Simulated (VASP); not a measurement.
Crystal: TiPd.

```
Pd Ti
1.0
     3.18000    0.00000    0.00000
     0.00000    3.18000    0.00000
     0.00000    0.00000    3.18000
Pd Ti
1 1
Direct
  0.00000 0.00000 0.00000
  0.50000 0.50000 0.50000
```

| Item | Value |
| --- | --- |
| Program | VASP 6.6.1 |
| Task | relaxation of cell and atoms |
| Functional | LDA |
| Potentials or basis | VASP PAW LDA potentials, release 64 (Pd, Ti_sv) |
| Cutoff | 600 eV |
| k mesh | 8 × 8 × 8 |
| Occupations | fermi-dirac, width 0.05 eV |
| Spin | no spin polarisation |

At the start: pressure -11.3 GPa; volume 16.08 Å³/atom.

Q: Where does the relaxation end?

A: Over 4 steps the energy falls by 42.0 meV/atom and the volume is 14.96 Å³/atom (-6.9 %); space group Pm-3m (No. 221, to 0.05 Å).

Step by step:
| step | energy change (eV) | largest force (eV/Å) | pressure (GPa) | volume (Å³) |
| --- | --- | --- | --- | --- |
| 1 | 0.0000 | 0.0000 | -11.25 | 32.16 |
| 2 | 0.0867 | 0.0000 | 21.77 | 27.18 |
| 3 | -0.0839 | 0.0000 | -0.34 | 29.97 |
| 4 | -0.0840 | 0.0000 | -0.03 | 29.92 |

Final structure:
```yaml
crystal:
  lattice:
    - [3.10457, 0.00000, 0.00000]
    - [0.00000, 3.10457, 0.00000]
    - [0.00000, 0.00000, 3.10457]
  atoms:
    - { symbol: Pd, position: [0.00000, 0.00000, 0.00000] }
    - { symbol: Ti, position: [0.50000, 0.50000, 0.50000] }
```

Time and hardware: the LDA cell relaxation behind this (2 atoms in its input) took 72 s of wall time on one MPI rank of Intel Xeon 6975P-C (Granite Rapids). Launch command: `mpirun -np 1 vasp_std > vasp.out`. The host was shared with other jobs.
